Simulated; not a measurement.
The system is HgS.

```xyz
2
Lattice="0.0000 2.7908 2.7908 2.7908 0.0000 2.7908 2.7908 2.7908 0.0000" Properties=species:S:1:pos:R:3 pbc="T T T"
Hg    0.0000    0.0000    0.0000
S     2.7908    2.7908    2.7908
```

Measurements of this composition are mostly on another form, of space group No. 152.

Base run:

* Program: an electronic-structure code
* Functional: PBEsol
* Potentials or basis: built-in PAW
* Cutoff: 420 eV (not typed: the program's choice for these potentials)
* k mesh: 8 × 8 × 8
* Occupations: fermi-dirac, width 0.05 eV
* Spin: no spin polarisation

Its results: band gap on the k mesh none (metal or under the smearing width); pressure -4.9 GPa.

Problem. The run is repeated on the same cell with these changes: functional from PBEsol to PBE; k mesh from 8 × 8 × 8 to 4 × 4 × 4. What comes out?

Solution. Band gap on the k mesh none (metal or under the smearing width); pressure 0.0 GPa.

Several settings changed at once, so the effect can't be laid on one alone.

Caveats: some runs use coarse meshes; spin-orbit coupling is left out, which moves the levels of the heavy elements (some runs); the PAW data sets come from PBE, with cores solved anew for the run's functional, which leaves a small shift of forces and pressure (some runs).

Wall times with 2 atoms in the input: PBE single point, 0.26 s; PBEsol band structure, 1.1 s. They ran on 2 threads of Intel Xeon Platinum 8581C (Emerald Rapids). Each time covers all that its run computed. The hosts were shared with other jobs. The program was a development build.
